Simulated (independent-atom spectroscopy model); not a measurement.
## Microprobe k-ratios of K₃BrO

Material: K₃BrO, density 2.532 g/cm³ (from a DFT-relaxed cell). Simulated microprobe data: single-scattering Monte Carlo (8000 tracks, Dirac elastic cross sections, Joy-Luo stopping), k-ratios against notional pure-element standards, absorption on the way out, no fluorescence or Coster-Kronig feeding. H to Be give no line. Absorption of lines under 1 keV comes from tables that are poor there, so their k-ratios are uncertain by tens of per cent; lines near an edge of the matrix are ill-defined too.

Input settings:

```yaml
task: "epma"
elements: ["K", "Br", "O"]
counts: [3, 1, 1]
density: 2.532   # g/cm^3
beam_energy: 15.0   # keV
take_off_angle: 40   # deg
```

Beam 15 keV at normal incidence, take-off angle 40°.

```
 line  mass share (%)  k-ratio  k / mass fraction  escaping fraction  mean depth (nm)
 K Kα            55.0    0.535               0.97               0.89              630
Br Lα            37.5    0.316               0.84               0.71              700
 O Kα             7.5   0.0145               0.19               0.11              750
```

Run: 0.74 s of CPU time on 1 thread of Intel(R) Xeon(R) Processor @ 2.60GHz (shared host), peak memory 0.87 GiB. The time includes the standards where they had not yet been cached.
